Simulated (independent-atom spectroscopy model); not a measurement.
# Data sheet for Ag₃P₁₁ from an independent-atom model

Density 3.879 g/cm³ (from a cell in the Crystallography Open Database); formula mass 664 g/mol; mass fractions Ag 48.7 %, P 51.3 %.

**Electron mean free paths.** Computed with TPP-2M (inelastic) and free-atom Dirac partial waves (elastic, transport); the effective attenuation length for overlayers is L = λ(1 − 0.738 ω) with albedo ω = λ/(λ + λ_tr). The TPP-2M gap parameter is set to 0, which shortens the paths if the solid is an insulator. Both formulas are extrapolated above 2 keV.

TPP-2M valence count per formula unit: 88; free-electron plasmon energy 20.6 eV.

| energy (eV) | inelastic λ (nm) | elastic (nm) | transport (nm) | albedo | attenuation length (nm) |
| --- | --- | --- | --- | --- | --- |
| 100 | 0.516 | 0.344 | 0.809 | 0.389 | 0.368 |
| 108 | 0.529 | 0.359 | 0.867 | 0.379 | 0.381 |
| 374 | 1.03 | 0.718 | 2.79 | 0.270 | 0.825 |
| 1000 | 2.10 | 1.28 | 8.89 | 0.191 | 1.80 |
| 1200 | 2.42 | 1.44 | 11.4 | 0.175 | 2.10 |
| 1400 | 2.73 | 1.58 | 14.0 | 0.163 | 2.40 |
| 3000 | 5.03 | 2.63 | 41.4 | 0.108 | 4.63 |
| 5000 | 7.68 | 3.79 | 90.1 | 0.079 | 7.24 |

**Core-loss edges.** Calculated core-loss signals from Born partial cross sections, each subshell integrated from its own tabulated edge; fine structure, white lines and giant resonances are missing. The tabulated P 2p energy lies about 5 eV above that of elemental phosphorus, near the values of phosphates. Listed are K, p, d and f edges from 35 to 3200 eV; where a pair is split by more than 0.35 of the window only the lower edge is given, and overlap of windows is ignored.

Conditions: 80 keV beam, collection semi-angle 20 mrad, window 100 eV.

| edge (eV) | assignment | relative intensity | cross section (b) |
| --- | --- | --- | --- |
| 58 | Ag N2,3 | 24.0 | 90500 |
| 135 | P L2,3 | 100.0 | 103000 |
| 368 | Ag M4,5 | 5.3 | 19800 |
| 573 | Ag M2,3 | 0.62 | 2340 |
| 2146 | P K | 0.049 | 49.9 |

**X-ray optical constants.** Calculated from Henke scattering factors for independent atoms, n = 1 − δ + iβ; rough below about 100 eV and near edges. The attenuation length counts photoabsorption alone, and no critical angle is given where β exceeds 0.3 δ.

```
hν (eV)          δ          β  attenuation length (μm)  critical angle (°)
   72.7  3.914e-02  3.019e-02                   0.0449                   –
  91.84  3.120e-02  1.642e-02                   0.0654                   –
    330  3.843e-03  2.036e-03                    0.147                   –
  524.9  1.795e-03  1.085e-03                    0.173                   –
  676.8  1.278e-03  5.760e-04                    0.253                   –
    960  7.127e-04  1.959e-04                    0.525                2.16
 1253.6  4.245e-04  8.001e-05                    0.984                1.67
 1486.7  3.004e-04  4.507e-05                     1.47                1.40
 5414.7  2.549e-05  2.876e-06                     6.34               0.409
  23100  1.367e-06  1.185e-08                      360              0.0948
```

The total electron density is 1.08 per Å³.

**X-ray fluorescence.** Simulated primary fluorescence of a thick homogeneous sample (Sherman equation, xraylib cascade cross sections); no secondary enhancement or detector response. Only a fixed set of main lines is modelled (Kα, Kβ; from Sc Lℓ, Lη, Lα, Lβ1-4,6,15, Lγ1-3; from Gd Mα and Mβ, which are rough), and Siegbahn partners within 80 eV are merged at their weighted mean. Lines under 1 keV or 0.3 % are left out.

Conditions: 12 keV photons, incidence 45°, take-off 45° from the surface.

```tsv
energy (keV)	assignment	relative intensity	depth (μm)
2.010	P Kα1,2	80.4	2.1
2.136	P Kβ1,3	4.1	2.4
2.634	Ag Lℓ	2.8	1.5
2.806	Ag Lη	1.0	1.8
2.984	Ag Lα1,2	100.0	2.1
3.151	Ag Lβ1	46.5	2.4
3.223	Ag Lβ3,4	20.0	2.5
3.256	Ag Lβ6	0.87	2.5
3.348	Ag Lβ2,15	12.0	2.7
3.520	Ag Lγ1	3.5	1.9
3.747	Ag Lγ2,3	2.6	1.8
```

The depth is the 1/e sampling depth of each line in this geometry.
